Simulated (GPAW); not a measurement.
Input of a GPAW 26.7.0 run:

Contents of run.py:

```python
from ase.calculators.mixing import SumCalculator
from ase.eos import EquationOfState
from ase.io import Trajectory, read
from ase.units import GPa
from dftd4.ase import DFTD4
from gpaw import GPAW, PW

atoms = read('HoSb.xyz')
atoms.set_initial_magnetic_moments([4.0, 0.0])

traj = Trajectory('eos.traj', 'w')
volumes, energies = [], []
for x in [0.94, 0.96, 0.98, 1.0, 1.02, 1.04, 1.06]:
    a = atoms.copy()
    a.set_cell(atoms.cell * x**(1 / 3), scale_atoms=True)
    calc = GPAW(mode=PW(800),
                xc='MGGA_X_R2SCAN+MGGA_C_R2SCAN',
                kpts={'size': (5, 5, 5), 'gamma': True},
                occupations={'name': 'fermi-dirac', 'width': 0.05},
                nbands=33,
                convergence={'density': 1e-05, 'energy': 1e-05},
                maxiter=150,
                txt=f'eos-{x:.2f}.txt')
    a.calc = SumCalculator([calc, DFTD4(method='r2scan')])
    energies.append(a.get_potential_energy())
    volumes.append(a.get_volume())
    p = -a.get_stress()[:3].mean() / GPa
    calc.write(f'eos-{x:.2f}.gpw')
    traj.write(a)
    print(f'{x:.2f} {volumes[-1]:10.4f} A^3 {energies[-1]:14.6f} eV {p:9.3f} GPa', flush=True)

v0, e0, B = EquationOfState(volumes, energies, eos='birchmurnaghan').fit()
print(f'V0 = {v0:.4f} A^3, E0 = {e0:.6f} eV, B0 = {B / GPa:.2f} GPa')
```

The input HoSb.xyz:

```xyz
2
Lattice="0.0000000000 3.0650000000 3.0650000000 3.0650000000 0.0000000000 3.0650000000 3.0650000000 3.0650000000 0.0000000000" Properties=species:S:1:pos:R:3 pbc="T T T"
Ho     0.0000000000      0.0000000000      0.0000000000
Sb     3.0650000000      3.0650000000      3.0650000000
```

Potentials or basis: GPAW PAW data sets (gpaw-data 1.2.1), pw.

The run is started by

```bash
$ OMP_NUM_THREADS=1 python run.py
```

Task: What does it give for the bulk modulus?

Result: 57 GPa (rough).

Task: Estimate the equilibrium volume.

Result: 29.96 Å³/atom (rough: see the caveat).

Energy against volume, from the lowest point:
```csv
volume (Å³/atom),energy (meV/atom)
27.066,58.79
27.642,36.48
28.217,19.89
28.793,8.63
29.369,2.16
29.945,0.00
30.521,1.77
```

Caveat: one-centre terms of the f shell are cut off; the magnetic or orbital state may not be the lowest; the PAW data sets were made with another functional, which shifts forces and pressure a little; without U or exact exchange the f levels are misplaced, which can shift volumes. The state reached can hang on the start; a lower one may exist.

A run of the r2SCAN+D4 equation of state behind this (2 atoms in its input) needed 13 min (wall time) on one thread of AMD EPYC 9R14 (Zen 4). The host was shared, so the time is rough.
